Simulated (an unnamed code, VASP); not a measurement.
# SnO in VASP and in the unnamed code

Contents of INCAR:

```
PREC = Accurate ; ENCUT = 520
EDIFF = 1E-7 ; ISMEAR = 0
SIGMA = 0.02 ; LREAL = False
LASPH = True ; NELM = 60
ALGO = Fast ; ISIF = 2
LWAVE = False ; LCHARG = True
GGA = PE ; LELF = True
LVHAR = True ; NBANDS = 28
```

The input KPOINTS:

```
regular mesh
0
Gamma
  8 6 6
```

POSCAR

```
SnO
1.0
    3.4496832411      0.0000000000      0.0000000000
    0.0000000000      5.7319798608      0.0000000000
    0.0000000000      0.0000000000      4.2904925731
Sn O
2 2
Direct
    0.0000000000      0.2286251187      0.4783465104
    0.5000000000      0.7713748813     -0.0216534896
    0.0000000000      0.8409413604      0.7716544896
    0.5000000000      0.1590586396      0.2716544896
```

Input for the unnamed code:

```yaml
crystal:
  lattice:
    - [3.4496832411, 0.0, 0.0]
    - [0.0, 5.7319798608, 0.0]
    - [0.0, 0.0, 4.2904925731]
  atoms:
    - { symbol: Sn, position: [0.0, 0.2286251187, 0.4783465104] }
    - { symbol: Sn, position: [0.5, 0.7713748813, -0.0216534896] }
    - { symbol: O, position: [0.0, 0.8409413604, 0.7716544896] }
    - { symbol: O, position: [0.5, 0.1590586396, 0.2716544896] }
basis:
  ecutwfc: 420
kpoints:
  mp_grid: { grid: [8, 6, 6] }
hamiltonian:
  xc: pbe
scf:
  occupations: { method: gaussian, width: 0.02 }
output:
  forces: true
  stress: true
  eigenvalues: true
```

Alike in both runs: task single point; functional PBE; k mesh 8 × 6 × 6; occupations gaussian, width 0.02 eV; no spin polarisation.

```csv
,VASP,unnamed code
version,VASP 6.6.1,unnamed code
potentials or method,"VASP PAW PBE potentials, release 64 (Sn_d, O)","scalar-relativistic, plane waves, PAW"
plane-wave cutoff (eV),520,420
valence electrons in the cell,40,40
```

|  | VASP | unnamed code | unnamed code less VASP |
| --- | --- | --- | --- |
| gap on the k mesh at the Fermi level (eV) | 1.53 | 1.56 | +0.024 |
| least direct gap on the mesh (eV) | 1.90 | 1.92 | +0.023 |
| pressure (GPa) | 9.0 | 8.7 | -0.25 |
| largest component of the traceless stress (GPa) | 9.53 | 9.10 | -0.429 |
| rms of the force components (eV/Å) | 1.907 | 1.865 | -0.0424 |

Atom by atom the forces differ by 0.043 eV/Å (rms over components).

Caveats: spin-orbit coupling is left out, which moves the levels of the heavy elements; forces of over 1 eV/Å show positions far from the minimum, so gaps and moduli don't describe the material at rest. A k mesh can miss the band edges.

Time and hardware:

|  | VASP | unnamed code |
| --- | --- | --- |
| wall time | not given | 25 s |
| run on | 1 core | 1 thread |
| processor | AMD EPYC 7R13 (Zen 3) | not recorded |
| launch command | `mpirun -np 1 vasp_std > vasp.out` | `dft run input.yaml --threads 1 --pin off --max-ram 1331MiB --backend cpu --events-out ev --progress --plain --runs-dir out` |

Each run was timed once on a shared host, so it is rough. A run may also have computed things that aren't shown. The unnamed code was a development build.
